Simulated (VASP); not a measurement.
# ZrO2 (Fm-3m) in VASP: band structure with HSE06

Aim: the band structure of ZrO2 with HSE06.

All numbers are computed with VASP 6.6.1; they aren't measurements. Logs are shortened: lines on timing, memory, paths and dates and some standing lists are left out, and cuts for length are marked.

## Step 1: The crystal as given

The structure is cubic, space group Fm-3m (No. 225). The conventional cell has a = 5.066 Å, b = 5.066 Å, c = 5.066 Å, α = 90.00°, β = 90.00°, γ = 90.00°. Around Zr (site symmetry m-3m) lie 8 O at 2.19 Å. O (site symmetry -43m) has 4 Zr at 2.19 Å as nearest neighbours.

Measurements of this composition are mostly on another form, of space group No. 14.

## Step 2: Band structure, HSE06

POSCAR reads:

```
ZrO2
1.0
    0.0000000000      2.5328900000      2.5328900000
    2.5328900000      0.0000000000      2.5328900000
    2.5328900000      2.5328900000      0.0000000000
Zr O
1 2
Direct
    0.0000000000      0.0000000000      0.0000000000
    0.2500000000      0.2500000000      0.2500000000
    0.7500000000      0.7500000000      0.7500000000
```

INCAR.step1 reads:

```
PREC = Accurate ; ENCUT = 520
EDIFF = 1E-5 ; ISMEAR = 0
SIGMA = 0.02 ; LREAL = F
LASPH = T ; NELM = 100
ALGO = Normal ; ISIF = 2
LWAVE = T ; LCHARG = F
LMAXMIX = 4 ; NBANDS = 19
GGA = PE
```

INCAR.step2 reads:

```
PREC = Accurate ; ENCUT = 520
EDIFF = 1E-7 ; ISMEAR = 0
SIGMA = 0.02 ; LREAL = F
LASPH = T ; NELM = 100
ALGO = Normal ; ISIF = 2
LWAVE = F ; LCHARG = F
LMAXMIX = 4 ; GGA = PE
LHFCALC = T ; HFSCREEN = 0.2
PRECFOCK = Fast ; NBANDS = 19
ISTART = 1
```

KPOINTS reads:

```
regular mesh
0
Gamma
  6 6 6
```

KPOINTS_OPT reads:

```
path GXWKGLUWLK,UX
8
line-mode
reciprocal
 0.0000000000  0.0000000000  0.0000000000  G
 0.5000000000  0.0000000000  0.5000000000  X

 0.5000000000  0.0000000000  0.5000000000  X
 0.5000000000  0.2500000000  0.7500000000  W

 0.5000000000  0.2500000000  0.7500000000  W
 0.3750000000  0.3750000000  0.7500000000  K

 0.3750000000  0.3750000000  0.7500000000  K
 0.0000000000  0.0000000000  0.0000000000  G

 0.0000000000  0.0000000000  0.0000000000  G
 0.5000000000  0.5000000000  0.5000000000  L

 0.5000000000  0.5000000000  0.5000000000  L
 0.6250000000  0.2500000000  0.6250000000  U

 0.6250000000  0.2500000000  0.6250000000  U
 0.5000000000  0.2500000000  0.7500000000  W

 0.5000000000  0.2500000000  0.7500000000  W
 0.5000000000  0.5000000000  0.5000000000  L

 0.5000000000  0.5000000000  0.5000000000  L
 0.3750000000  0.3750000000  0.7500000000  K

 0.6250000000  0.2500000000  0.6250000000  U
 0.5000000000  0.0000000000  0.5000000000  X
```

Potentials or basis: VASP PAW PBE potentials, release 64 (Zr_sv, O).

Launch:

```sh
$ cat potpaw_PBE.64/Zr_sv/POTCAR potpaw_PBE.64/O/POTCAR > POTCAR
$ cp INCAR.step1 INCAR
$ mpirun -np 1 vasp_std > vasp.out
$ cp INCAR.step2 INCAR
$ mpirun -np 1 vasp_std > vasp.out
```

OUTCAR:

```text
PREC = Accurate
   ENCUT = 520
   EDIFF = 1E-7
   ISMEAR = 0
   LREAL = F
   LASPH = T
   NELM = 100
   ISIF = 2
   GGA = PE
   LHFCALC = T
   HFSCREEN = 0.2
   PRECFOCK = Fast
   ISTART = 1

 ion  position               nearest neighbor table
   1  0.000  0.000  0.000-   3 2.19   3 2.19   3 2.19   2 2.19   3 2.19   2 2.19   2 2.19   2 2.19

   2  0.250  0.250  0.250-   1 2.19   1 2.19   1 2.19   1 2.19
   3  0.750  0.750  0.750-   1 2.19   1 2.19   1 2.19   1 2.19

  LATTYP: Found a face centered cubic cell.
 ALAT       =     5.0657800000

  Lattice vectors:

 A1 = (   0.0000000000,   2.5328900000,   2.5328900000)
 A2 = (   2.5328900000,   0.0000000000,   2.5328900000)
 A3 = (   2.5328900000,   2.5328900000,   0.0000000000)

Analysis of symmetry for initial positions (statically):
=====================================================================
 Subroutine PRICEL returns:
 Original cell was already a primitive cell.

 Routine SETGRP: Setting up the symmetry group for a
 face centered cubic supercell.

 Subroutine GETGRP returns: Found 48 space group operations
 (whereof 48 operations were pure point group operations)
 out of a pool of 48 trial point group operations.

The static configuration has the point symmetry O_h .

Analysis of symmetry for dynamics (positions and initial velocities):
=====================================================================
 Subroutine PRICEL returns:
 Original cell was already a primitive cell.

 Routine SETGRP: Setting up the symmetry group for a
 face centered cubic supercell.

 Subroutine GETGRP returns: Found 48 space group operations
 (whereof 48 operations were pure point group operations)
 out of a pool of 48 trial point group operations.

The dynamic configuration has the point symmetry O_h .

 Subroutine INISYM returns: Found 48 space group operations
 (whereof 48 operations are pure point group operations),
 and found     1 'primitive' translations

----------------------------------------------------------------------------------------

                                     Primitive cell

  volume of cell :      32.4997

  direct lattice vectors                    reciprocal lattice vectors
     0.000000000  2.532890000  2.532890000    -0.197402967  0.197402967  0.197402967
     2.532890000  0.000000000  2.532890000     0.197402967 -0.197402967  0.197402967
     2.532890000  2.532890000  0.000000000     0.197402967  0.197402967 -0.197402967

  length of vectors
     3.582047390  3.582047390  3.582047390     0.341911968  0.341911968  0.341911968

  position of ions in fractional coordinates (direct lattice)
     0.000000000  0.000000000  0.000000000
     0.250000000  0.250000000  0.250000000
     0.750000000  0.750000000  0.750000000

  ion indices of the primitive-cell ions
   primitive index   ion index
                 1           1
                 2           2
                 3           3

----------------------------------------------------------------------------------------

 KPOINTS: regular mesh

Automatic generation of k-mesh.
 Grid dimensions read from file:
 generate k-points for:    6    6    6

 Generating k-lattice:

  Cartesian coordinates                     Fractional coordinates (reciprocal lattice)
    -0.032900494  0.032900494  0.032900494     0.166666667  0.000000000  0.000000000
     0.032900494 -0.032900494  0.032900494     0.000000000  0.166666667  0.000000000
     0.032900494  0.032900494 -0.032900494     0.000000000  0.000000000  0.166666667

  Length of vectors
     0.056985328  0.056985328  0.056985328

  Shift w.r.t. Gamma in fractional coordinates (k-lattice)
     0.000000000  0.000000000  0.000000000

 Subroutine IBZKPT returns following result:
 ===========================================

 Found     16 irreducible k-points:

 Following reciprocal coordinates:
            Coordinates               Weight
  0.000000  0.000000  0.000000      1.000000
  0.166667  0.000000  0.000000      8.000000
  0.333333  0.000000  0.000000      8.000000
  0.500000  0.000000  0.000000      4.000000
  0.166667  0.166667  0.000000      6.000000
  0.333333  0.166667  0.000000     24.000000
[... 8 lines left out ...]
 -0.333333  0.333333  0.166667     24.000000
 -0.333333  0.500000  0.166667     12.000000
   k-points           NKPTS =     16   k-points in BZ     NKDIM =    216   number of bands    NBANDS=     19
   number of dos      NEDOS =    301   number of ions     NIONS =      3
   total plane-waves  NPLWV =  21952
   dimension x,y,z NGX =    28 NGY =   28 NGZ =   28
   dimension x,y,z NGXF=    56 NGYF=   56 NGZF=   56
   ions per type =               1   2
   NGX,Y,Z   is equivalent  to a cutoff of  13.00, 13.00, 13.00 a.u.
   NGXF,Y,Z  is equivalent  to a cutoff of  25.99, 25.99, 25.99 a.u.
 SYSTEM =  unknown system
   PREC   = accura    normal or accurate (medium, high low for compatibility)
   ISTART =      1    job   : 0-new  1-cont  2-samecut
   ICHARG =      0    charge: 1-file 2-atom 10-const
   ISPIN  =      1    spin polarized calculation?
   LNONCOLLINEAR =      F non collinear calculations
   LSORBIT =      F    spin-orbit coupling
   LASPH  =      T    aspherical Exc in radial PAW
   ENCUT  =  520.0 eV  38.22 Ry    6.18 a.u.   6.66  6.66  6.66*2*pi/ulx,y,z
   NELM   =    100;   NELMIN=  2; NELMDL=  0     # of ELM steps
   EDIFF  = 0.1E-06   stopping-criterion for ELM
   LREAL  =      F    real-space projection
   EDIFFG = 0.1E-05   stopping-criterion for IOM
   NSW    =      0    number of steps for IOM
   IBRION =     -1    ionic relax: 0-MD 1-quasi-New 2-CG
   NFREE  =      0    steps in history (QN), initial steepest desc. (CG)
   ISIF   =      2    stress and relaxation
   ISYM   =      3    0-nonsym 1-usesym 2-fastsym
   POTIM  = 0.5000    time-step for ionic-motion
   TEBEG  =    0.0;   TEEND  =   0.0 temperature during run
   PSTRESS=    0.0 pullay stress
   NELECT =      24.0000    total number of electrons
   NUPDOWN=      -1.0000    fix difference up-down
   EMIN   =  10.00;   EMAX   =-10.00  energy-range for DOS
   EFERMI =   0.00;   METHOD = LEGACY
   ISMEAR =     0;   SIGMA  =   0.02  broadening in eV -4-tet -1-fermi 0-gaus
   EFERMI_NEDOS =   21; number of points for ismear=-14 and -15
   IALGO  =     38    algorithm
   IMIX   =      1    mixing-type and parameters
     AMIX     =   0.40;   BMIX     =  1.00
     AMIX_MAG =   1.60;   BMIX_MAG =  1.00
  volume/ion in A,a.u.               =      10.83        73.11
  Fermi-wavevector in a.u.,A,eV,Ry     =   1.479741  2.796304 29.791754  2.189632
  Thomas-Fermi vector in A             =   2.593861
   LORBIT       =      0    0 simple, 1 ext, 2 COOP (PROOUT), +10 PAW based schemes
   GGA     = PE    functional components
   LHFCALC =     T    Hartree Fock is set to
   PRECFOCK=fast      Normal, Fast or Accurate (Low or Medium for compatibility)
   ENCUT4O =  -1.0   cutoff for four orbital integrals eV
   NKREDX  =     1    reduce k-point grid by
   NKREDY  =     1    reduce k-point grid by
   NKREDZ  =     1    reduce k-point grid by
   AEXX    =    0.2500 exact exchange contribution
   HFSCREEN=    0.2000 screening length (either q_TF or 0.3 A-1)
   HFSCREENC=   0.2000 screening length for correlation (either q_TF or 0.3 A-1)
   ENCUTFOCK=  -1.0 apply spherical cutoff to Coloumb kernel
   IVDW    =     0    specifies the selected vdW correction
   LEPSILON=     F    determine dielectric tensor
   LRPA    =     F    only Hartree local field effects (RPA)
 non-spin polarized calculation
 Gauss-broadening in eV      SIGMA  =   0.02
  energy-cutoff  :      520.00
  volume of cell :       32.50
 maximum number of plane-waves:       893
 NGX is ok and might be reduce to    28
  NGX = 16; NGY = 16; NGZ = 16

 number of electron      23.9999991 magnetization

 Free energy of the ion-electron system (eV)
  ---------------------------------------------------
  ext. energy  EPLUGINS =         0.00000000
  ---------------------------------------------------
  free energy    TOTEN  =       -34.64707777 eV

  energy without entropy =      -34.64707777  energy(sigma->0) =      -34.64707777

 E-fermi :   6.4878     XC(G=0):  -9.7016

 val. band max:        6.3738833970   @ k =   0.5000   0.5000   0.0000
 cond. band min:      11.4110274733   @ k =   0.0000   0.0000   0.0000
 fundamental gap:      5.0371440764
 Fermi energy:         6.4878103010

 k-point     1 :       0.0000    0.0000    0.0000
  band No.  band energies     occupation
      1     -44.5099      2.00000
      2     -20.9056      2.00000
      3     -20.9056      2.00000
      4     -20.9056      2.00000
      5     -13.6035      2.00000
      6     -10.8365      2.00000
[... 11 lines left out ...]
     18      17.9053      0.00000
     19      22.5951      0.00000

 k-point     2 :       0.1667    0.0000    0.0000
  band No.  band energies     occupation
      1     -44.4958      2.00000
      2     -21.1497      2.00000
      3     -20.9281      2.00000
      4     -20.9281      2.00000
      5     -13.1775      2.00000
      6     -11.1109      2.00000
[... 11 lines left out ...]
     18      17.4685      0.00000
     19      22.1590      0.00000

 k-point     3 :       0.3333    0.0000    0.0000
  band No.  band energies     occupation
      1     -44.4677      2.00000
      2     -21.5805      2.00000
      3     -20.9728      2.00000
      4     -20.9728      2.00000
      5     -12.5993      2.00000
      6     -11.3093      2.00000
[... 11 lines left out ...]
     18      17.7141      0.00000
     19      21.7205      0.00000

 k-point     4 :       0.5000    0.0000    0.0000
  band No.  band energies     occupation
      1     -44.4535      2.00000
      2     -21.7743      2.00000
      3     -20.9949      2.00000
      4     -20.9949      2.00000
      5     -12.5760      2.00000
      6     -11.1026      2.00000
[... 231 lines left out ...]
     18      19.1047      0.00000
     19      23.2591      0.00000

 k-point    15 :      -0.3333    0.3333    0.1667
  band No.  band energies     occupation
      1     -44.4395      2.00000
      2     -21.5893      2.00000
      3     -21.3853      2.00000
      4     -21.0806      2.00000
      5     -11.8709      2.00000
      6     -11.5087      2.00000
[... 11 lines left out ...]
     18      19.6727      0.00000
     19      23.6702      0.00000

 k-point    16 :      -0.3333    0.5000    0.1667
  band No.  band energies     occupation
      1     -44.4348      2.00000
      2     -21.6796      2.00000
      3     -21.3214      2.00000
      4     -21.1296      2.00000
      5     -11.8946      2.00000
      6     -11.3957      2.00000
[... 11 lines left out ...]
     18      20.8391      0.00000
     19      23.3196      0.00000

------------------------ aborting loop because EDIFF is reached ----------------------------------------

  FORCE on cell =-STRESS in cart. coord.  units (eV):
  Direction    XX          YY          ZZ          XY          YZ          ZX
  --------------------------------------------------------------------------------------
  -------------------------------------------------------------------------------------
  Total        0.2224965      0.2224965      0.2224965      0.0000000      0.0000000     -0.0000000
  in kB       10.9686926     10.9686926     10.9686926      0.0000000      0.0000000     -0.0000000
  external PRESSURE =      10.9686926 kB  Pullay stress =       0.0000000 kB

 VOLUME and BASIS-vectors are now :
 -----------------------------------------------------------------------------
  energy-cutoff  :      520.00
  volume of cell :       32.50
      direct lattice vectors                 reciprocal lattice vectors
     0.000000000  2.532890000  2.532890000    -0.197402967  0.197402967  0.197402967
     2.532890000  0.000000000  2.532890000     0.197402967 -0.197402967  0.197402967
     2.532890000  2.532890000  0.000000000     0.197402967  0.197402967 -0.197402967

 POSITION                                       TOTAL-FORCE (eV/Angst)
 -----------------------------------------------------------------------------------
      0.00000      0.00000      0.00000         0.000000      0.000000      0.000000
      1.26645      1.26645      1.26645        -0.000000     -0.000000      0.000000
      3.79934      3.79934      3.79934        -0.000000      0.000000     -0.000000
 -----------------------------------------------------------------------------------
    total drift:                               -0.000000     -0.000000     -0.000000

  FREE ENERGIE OF THE ION-ELECTRON SYSTEM (eV)
  ---------------------------------------------------
  free  energy   TOTEN  =       -34.6470777669 eV

  energy  without entropy=      -34.6470777669  energy(sigma->0) =      -34.64707777
```

It took 86 min on 1 thread of AMD EPYC 9R45 (Zen 5), shared host; peak memory 0.27 GiB.

Results:

```
Free energy             : -34.6471 eV
Pressure                : 1.1 GPa
Band gap on the k mesh  : 5.04 eV, indirect (least direct gap 5.45 eV)
Band gap along the path : 5.04 eV, indirect (least direct gap 5.45 eV)
```

Levels at the corners of the path, in eV from the valence-band top:
| point | band 8 | band 9 | band 10 | band 11 | band 12 | band 13 | band 14 | band 15 | band 16 | band 17 |
| --- | --- | --- | --- | --- | --- | --- | --- | --- | --- | --- |
| Γ | -5.75 | -5.75 | -0.59 | -0.59 | -0.59 | 5.04 | 5.04 | 8.25 | 11.53 | 11.53 |
| X | -3.48 | -3.48 | -1.63 | -1.63 | 0.00 | 5.45 | 6.63 | 7.66 | 9.17 | 9.17 |
| X | -3.48 | -3.48 | -1.63 | -1.63 | 0.00 | 5.45 | 6.63 | 7.66 | 9.17 | 9.17 |
| W | -5.13 | -2.62 | -2.62 | -1.48 | -0.22 | 6.16 | 6.43 | 8.12 | 8.12 | 9.33 |
| W | -5.13 | -2.62 | -2.62 | -1.48 | -0.22 | 6.16 | 6.43 | 8.12 | 8.12 | 9.33 |
| K | -3.98 | -3.38 | -2.40 | -1.32 | -0.36 | 5.70 | 6.61 | 8.01 | 8.56 | 9.47 |
| K | -3.98 | -3.38 | -2.40 | -1.32 | -0.36 | 5.70 | 6.61 | 8.01 | 8.56 | 9.47 |
| Γ | -5.75 | -5.75 | -0.59 | -0.59 | -0.59 | 5.04 | 5.04 | 8.25 | 11.53 | 11.53 |
| Γ | -5.75 | -5.75 | -0.59 | -0.59 | -0.59 | 5.04 | 5.04 | 8.25 | 11.53 | 11.53 |
| L | -4.60 | -2.77 | -2.73 | -1.83 | -1.83 | 5.74 | 5.74 | 7.95 | 10.53 | 10.53 |
| L | -4.60 | -2.77 | -2.73 | -1.83 | -1.83 | 5.74 | 5.74 | 7.95 | 10.53 | 10.53 |
| U | -3.98 | -3.38 | -2.40 | -1.32 | -0.36 | 5.70 | 6.61 | 8.01 | 8.56 | 9.47 |
| U | -3.98 | -3.38 | -2.40 | -1.32 | -0.36 | 5.70 | 6.61 | 8.01 | 8.56 | 9.47 |
| W | -5.13 | -2.62 | -2.62 | -1.48 | -0.22 | 6.16 | 6.43 | 8.12 | 8.12 | 9.33 |
| W | -5.13 | -2.62 | -2.62 | -1.48 | -0.22 | 6.16 | 6.43 | 8.12 | 8.12 | 9.33 |
| L | -4.60 | -2.77 | -2.73 | -1.83 | -1.83 | 5.74 | 5.74 | 7.95 | 10.53 | 10.53 |
| L | -4.60 | -2.77 | -2.73 | -1.83 | -1.83 | 5.74 | 5.74 | 7.95 | 10.53 | 10.53 |
| K | -3.98 | -3.38 | -2.40 | -1.32 | -0.36 | 5.70 | 6.61 | 8.01 | 8.56 | 9.47 |
| U | -3.98 | -3.38 | -2.40 | -1.32 | -0.36 | 5.70 | 6.61 | 8.01 | 8.56 | 9.47 |
| X | -3.48 | -3.48 | -1.63 | -1.63 | 0.00 | 5.45 | 6.63 | 7.66 | 9.17 | 9.17 |

Caveat: the PAW data sets were made with another functional, which shifts forces and pressure a little.
